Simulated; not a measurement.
# Sn2Ir (Fm-3m): equation of state

How stiff is Sn2Ir in PBE, and what volume does it want? The cell is scaled to several volumes.

Program: an electronic-structure code. These are calculated values, not measurements. Logs are shortened: lines on timing, memory, paths and dates and some standing lists are left out, and cuts for length are marked.

**1. The structure**

Symmetry: Fm-3m, No. 225, cubic system. The conventional cell has a = 6.338 Å, b = 6.338 Å, c = 6.338 Å, α = 90.00°, β = 90.00°, γ = 90.00°. Ir (site symmetry m-3m) is surrounded by 8 Sn at 2.74 Å. Around Sn (site symmetry -43m) lie 4 Ir at 2.74 Å.

**2. Single point, PBE, 19.94 Å³/atom (volume scaled by 0.94)**

input.yaml reads:

```yaml
crystal:
  lattice:
    - [0.0, 3.1043083785, 3.1043083785]
    - [3.1043083785, 0.0, 3.1043083785]
    - [3.1043083785, 3.1043083785, 0.0]
  atoms:
    - { symbol: Ir, position: [0.0, 0.0, 0.0] }
    - { symbol: Sn, position: [0.75, 0.75, 0.75] }
    - { symbol: Sn, position: [0.25, 0.25, 0.25] }
hamiltonian:
  xc: pbe
  pseudopotentials: { kind: paw }
kpoints:
  mp_grid: { grid: [7, 7, 7] }
scf:
  occupations: { method: fermi_dirac, width: 0.05 }
output:
  forces: true
  stress: true
  eigenvalues: true
  write_density: true
  write_potential: true
  elf: true
  volumetric_format: npy
```

Potentials or basis: built-in PAW.

Started as:

```
dft run input.yaml --threads 2 --pin off --max-ram 5120MiB --backend cpu --events-out ev --progress --plain --runs-dir out
```

What it wrote:

```text
Warning: RAYON_NUM_THREADS=2 ignored (pool sized by the plan → 2); use --threads N
Engine: dft, aarch64-unknown-linux-gnu
Pseudopotentials: kind: paw
Pseudopotential: Ir, paw, valence charge 17, recommended cutoff 420 eV (normal), Ir.paw
Pseudopotential: Sn, paw, valence charge 14, recommended cutoff 420 eV (normal), Sn.paw
Functional definition: PBE
  parameter kappa = 0.804
  parameter beta = 0.06672455060314922
  exchange = pbe_x(kappa = kappa, mu = beta*pi^2/3)
  correlation = pbe_c(beta = beta)
Crystal: 3 atoms, lattice volume = 59.831 Å³
Basis set: ecut = 420 eV, 1211 PW (Γ), exchange–correlation on 60×60×60 points (8 copies of the dense FFT grid, shifted against one another)
Bands: 27, of which v1, the nominal top of the filled ones, is band 23 counted from 1 (22 counted from 0)
Symmetry: 48 space group operations
Space group: Fm-3m (ITA 225), of the structure as read, at distance tolerance 3.9e-5 Å
k-points: 20 of 343
Non-local potential: Ir, projectors of the file, l = 0: 3, l = 1: 2, l = 2: 2, l = 3: 1
Non-local potential: Sn, projectors of the file, l = 0: 2, l = 1: 2, l = 2: 2, l = 3: 2
PAW form: soft (Blöchl's): semilocal exchange-correlation on the pseudo side does not see the compensation charge
PAW one-centre angular grid: Ir, 590 points (default); XC on 64 Gauss nodes
PAW one-centre angular grid: Sn, 590 points (default); XC on 64 Gauss nodes
Initial density: superposition of atomic densities (neutral atoms: chi_scale 0, normalization atom), corrected by the library's trained network
Initial wavefunctions: pseudopotential atomic-orbital guess
Functional: x = pbe(κ = 0.804, μ = 0.2195149727645171), c = pbe(β = 0.06672455060314922)
SCF iter   1: F=—  HF=-23984.261356 eV  |F-HF|=—  |Δ(HF+E_count)|=         —  Δρ=1.47e-3  dr2=4.83e-4  ethr=1.77e-3  ⟨swp⟩=6.1  Hψ=2298  notcnv=0
preconditioner: auto → none  [insulator: Δε(μ)=0.181 eV  Ē_g=17.410 eV  σ=0.050 eV  W_gap=0.71  n_scr=14 (ndim 8)  ℏωp=29.2 eV  f_vac=0.033  D(μ)=0.53/eV (n_scr^D=0)  ε∞_Penn≈3.8]
SCF iter   2: F=—  HF=-23984.261697 eV  |F-HF|=—  |Δ(HF+E_count)|=   3.41e-4  Δρ=7.37e-4  dr2=1.09e-4  ethr=1.07e-6  ⟨swp⟩=2.8  Hψ=1189  notcnv=0
SCF iter   3: F=—  HF=-23984.261912 eV  |F-HF|=—  |Δ(HF+E_count)|=   2.15e-4  Δρ=3.39e-4  dr2=1.02e-4  ethr=2.43e-7  ⟨swp⟩=2.8  Hψ=936  notcnv=0
SCF iter   4: F=—  HF=-23984.261899 eV  |F-HF|=—  |Δ(HF+E_count)|=   1.38e-5  Δρ=1.17e-4  dr2=1.40e-5  ethr=2.27e-7  ⟨swp⟩=2.0  Hψ=666  notcnv=0
SCF iter   5: F=—  HF=-23984.261893 eV  |F-HF|=—  |Δ(HF+E_count)|=   5.57e-6  Δρ=2.73e-5  dr2=4.81e-7  ethr=3.10e-8  ⟨swp⟩=2.0  Hψ=644  notcnv=0
SCF iter   6: F=-23984.261893 eV  HF=-23984.261893 eV  |F-HF|=2.93e-9  |Δ(HF+E_count)|=   2.08e-7  Δρ=3.67e-6  dr2=6.39e-9  ethr=2.22e-10  ⟨swp⟩=10.7  Hψ=3859  notcnv=0
SCF 1 converged in 6 iterations: F = -23984.261893 eV  dr2 = 6.39e-9
SCF converged after 6 iterations
Free energy (F): -23984.261893 eV
Harris-Foulkes:  -23984.261893 eV  (|F-HF|=2.93e-9)
Internal energy: -23984.256775 eV  (E = F + TS)
E sigma→0 (E₀):  -23984.259334 eV
Entropy (-TS):   -0.005118 eV (-1.706 meV/atom)
Fermi energy:    16.065434 eV
--- Per-component energies (eV) ---
  E_band       = -251.898566
  E_kinetic    = 1007.798608
  E_local      = -3104.508889  (includes V_loc(G=0)·N_el)
  E_nonlocal   = 11.165038
  E_hartree    = 1642.505823
  E_xc         = -1035.219113
  E_vxc        = -495.859751  (∫ρ·V_xc dr)
  E_paw        = -17504.532688  (= ΣΔE_a)
  E_vpaw       = -955.508132  (= ΣTr[D̂ρ^β])
  E_aug_tail   = 0.000061  (compensation charges beyond the density's cutoff)
  E_ewald      = -5001.465614
  E_smearing   = -0.005118  (= −TS)
  E_closure    = 0.000000  (closes the sum)
  Σ components = -23984.261893   (vs F -23984.261893, Δ=0.00e0)
--- Forces (eV/Å), atoms counted from 1 ---
  atom   1  Ir    -0.00000000     0.00000000    -0.00000000
  atom   2  Sn    -0.00000000     0.00000000    -0.00000000
  atom   3  Sn    -0.00000000     0.00000000     0.00000000
  max |Σ_I F_I| component: 9.25e-17 eV/Å
--- Stress (GPa, compression-positive) ---
       15.578680       0.000000      -0.000000
        0.000000      15.578680       0.000000
       -0.000000       0.000000      15.578680
  P = ⅓ Tr σ = 15.5787 GPa (155.787 kbar)
--- Band table (eV; the first three rows and the last of 20) ---
  k-point 0: bands = ["-75.5496", "-32.5238", "-32.5238", "-32.5238", "-5.5984", "-5.5984", "-5.4541", "-5.4541", "-5.4541", "-5.2615", "-5.2615", "-5.2615", "-5.0989", "-5.0989", "3.9848", "11.3067", "11.3067", "11.3067", "13.6992", "13.6992", "14.2207", "19.8860", "19.8860", "19.8860", "20.2790", "20.2790", "20.2790"]
  k-point 1: bands = ["-75.5496", "-32.5241", "-32.5238", "-32.5238", "-5.5741", "-5.5741", "-5.4527", "-5.4444", "-5.4444", "-5.2705", "-5.2705", "-5.2667", "-5.1247", "-5.1247", "4.2526", "10.5320", "11.4433", "11.4433", "13.6009", "13.6009", "15.0916", "17.2819", "18.7140", "18.7140", "19.9180", "20.4108", "20.4108"]
  k-point 2: bands = ["-75.5496", "-32.5249", "-32.5238", "-32.5238", "-5.5061", "-5.5061", "-5.4381", "-5.4175", "-5.4175", "-5.2959", "-5.2959", "-5.2906", "-5.1960", "-5.1960", "5.0245", "9.2416", "11.7439", "11.7439", "13.5082", "13.5082", "14.5291", "16.8012", "17.2836", "17.2836", "19.2925", "20.4692", "20.4692"]
  k-point 19: bands = ["-75.5496", "-32.5252", "-32.5249", "-32.5240", "-5.4857", "-5.4731", "-5.4433", "-5.4041", "-5.3557", "-5.3485", "-5.3199", "-5.2897", "-5.2400", "-5.2131", "7.8934", "8.0208", "10.1754", "11.1332", "13.1167", "13.1172", "13.6918", "14.0513", "15.1579", "18.9827", "20.4125", "21.6395", "22.7784"]
```

It took 1.3 s on 2 threads of Arm Neoverse V1, shared host; peak memory 0.34 GiB.

What came out:

```
Free energy            : -23984.2619 eV
Pressure               : 15.6 GPa
Band gap on the k mesh : none (metal or under the smearing width)
```

**3. Single point, PBE, 20.37 Å³/atom (volume scaled by 0.96)**

input.yaml, as its differences from that of step 2:

```diff
@@ -2,5 +2,5 @@
   lattice:
-    - [0.0, 3.1043083785, 3.1043083785]
-    - [3.1043083785, 0.0, 3.1043083785]
-    - [3.1043083785, 3.1043083785, 0.0]
+    - [0.0, 3.1261704254, 3.1261704254]
+    - [3.1261704254, 0.0, 3.1261704254]
+    - [3.1261704254, 3.1261704254, 0.0]
   atoms:
@@ -20,5 +20 @@
   eigenvalues: true
-  write_density: true
-  write_potential: true
-  elf: true
-  volumetric_format: npy
```

Potentials or basis: built-in PAW.

Started as:

```
dft run input.yaml --threads 2 --pin off --max-ram 5120MiB --backend cpu --events-out ev --progress --plain --runs-dir out
```

Wall time 1.1 s (2 threads of Arm Neoverse V1, shared host); peak memory 0.34 GiB.

It converged, with:

* Free energy: -23984.3701 eV
* Pressure: 11.7 GPa
* Band gap on the k mesh: none (metal or under the smearing width)

**4. Single point, PBE, 20.79 Å³/atom (volume scaled by 0.98)**

input.yaml, as its differences from that of step 3:

```diff
@@ -2,5 +2,5 @@
   lattice:
-    - [0.0, 3.1261704254, 3.1261704254]
-    - [3.1261704254, 0.0, 3.1261704254]
-    - [3.1261704254, 3.1261704254, 0.0]
+    - [0.0, 3.1477309028, 3.1477309028]
+    - [3.1477309028, 0.0, 3.1477309028]
+    - [3.1477309028, 3.1477309028, 0.0]
   atoms:
```

Started as:

```
dft run input.yaml --threads 2 --pin off --max-ram 5120MiB --backend cpu --events-out ev --progress --plain --runs-dir out
```

It took 1.1 s on 2 threads of Arm Neoverse V1, shared host; peak memory 0.34 GiB.

The run converged. Its results:

```yaml
Free_energy: -23984.4492 eV
Pressure: 8.3 GPa
Band_gap_on_the_k_mesh: none (metal or under the smearing width)
```

**5. Single point, PBE, 21.22 Å³/atom**

input.yaml, as its differences from that of step 4:

```diff
@@ -2,5 +2,5 @@
   lattice:
-    - [0.0, 3.1477309028, 3.1477309028]
-    - [3.1477309028, 0.0, 3.1477309028]
-    - [3.1477309028, 3.1477309028, 0.0]
+    - [0.0, 3.169, 3.169]
+    - [3.169, 0.0, 3.169]
+    - [3.169, 3.169, 0.0]
   atoms:
```

Started as:

```
dft run input.yaml --threads 2 --pin off --max-ram 5120MiB --backend cpu --events-out ev --progress --plain --runs-dir out
```

Run time: 1.1 s. Hardware: 2 threads of Arm Neoverse V1, shared host; peak memory 0.34 GiB.

Results (log left out):

```
Free energy            : -23984.5029 eV
Pressure               : 5.3 GPa
Band gap on the k mesh : none (metal or under the smearing width)
```

**6. Single point, PBE, 21.64 Å³/atom (volume scaled by 1.02)**

input.yaml, as its differences from that of step 5:

```diff
@@ -2,5 +2,5 @@
   lattice:
-    - [0.0, 3.169, 3.169]
-    - [3.169, 0.0, 3.169]
-    - [3.169, 3.169, 0.0]
+    - [0.0, 3.1899873666, 3.1899873666]
+    - [3.1899873666, 0.0, 3.1899873666]
+    - [3.1899873666, 3.1899873666, 0.0]
   atoms:
```

Potentials or basis: built-in PAW.

Started as:

```
dft run input.yaml --threads 2 --pin off --max-ram 5120MiB --backend cpu --events-out ev --progress --plain --runs-dir out
```

Run time: 1.2 s. Hardware: 2 threads of Arm Neoverse V1, shared host; peak memory 0.34 GiB.

Results (log left out):

```
Free energy            : -23984.5344 eV
Pressure               : 2.7 GPa
Band gap on the k mesh : none (metal or under the smearing width)
```

**7. Single point, PBE, 22.07 Å³/atom (volume scaled by 1.04)**

input.yaml, as its differences from that of step 6:

```diff
@@ -2,5 +2,5 @@
   lattice:
-    - [0.0, 3.1899873666, 3.1899873666]
-    - [3.1899873666, 0.0, 3.1899873666]
-    - [3.1899873666, 3.1899873666, 0.0]
+    - [0.0, 3.2107021507, 3.2107021507]
+    - [3.2107021507, 0.0, 3.2107021507]
+    - [3.2107021507, 3.2107021507, 0.0]
   atoms:
@@ -20 +20,5 @@
   eigenvalues: true
+  write_density: true
+  write_potential: true
+  elf: true
+  volumetric_format: npy
```

Started as:

```
dft run input.yaml --threads 2 --pin off --max-ram 5120MiB --backend cpu --events-out ev --progress --plain --runs-dir out
```

Wall time 1.5 s (2 threads of Arm Neoverse V1, shared host); peak memory 0.35 GiB.

The run converged. Its results:

| Property | Result |
| --- | --- |
| Free energy | -23984.5469 eV |
| Pressure | 0.5 GPa |
| Band gap on the k mesh | none (metal or under the smearing width) |

**8. Single point, PBE, 22.49 Å³/atom (volume scaled by 1.06)**

input.yaml, as its differences from that of step 7:

```diff
@@ -2,5 +2,5 @@
   lattice:
-    - [0.0, 3.2107021507, 3.2107021507]
-    - [3.2107021507, 0.0, 3.2107021507]
-    - [3.2107021507, 3.2107021507, 0.0]
+    - [0.0, 3.2311530343, 3.2311530343]
+    - [3.2311530343, 0.0, 3.2311530343]
+    - [3.2311530343, 3.2311530343, 0.0]
   atoms:
@@ -20,5 +20 @@
   eigenvalues: true
-  write_density: true
-  write_potential: true
-  elf: true
-  volumetric_format: npy
```

Started as:

```
dft run input.yaml --threads 2 --pin off --max-ram 5120MiB --backend cpu --events-out ev --progress --plain --runs-dir out
```

Run time: 1.2 s. Hardware: 2 threads of Arm Neoverse V1, shared host; peak memory 0.35 GiB.

It converged, with:

```
Free energy            : -23984.5427 eV
Pressure               : -1.5 GPa
Band gap on the k mesh : none (metal or under the smearing width)
```

**9. Equation of state, PBE**

Potentials or basis: built-in PAW.

No new run: the results of the series are fitted here.

What came out:

```yaml
Equilibrium_volume: 22.16 Å³/atom
Bulk_modulus: 106 GPa
Pressure_derivative_of_the_bulk_modulus: 6.5
```

Energy against volume, from the lowest point:
```
volume (Å³/atom)  energy (meV/atom)
          19.944              94.99
          20.368              58.94
          20.792              32.57
          21.217              14.66
          21.641               4.15
          22.065               0.00
          22.490               1.40
```
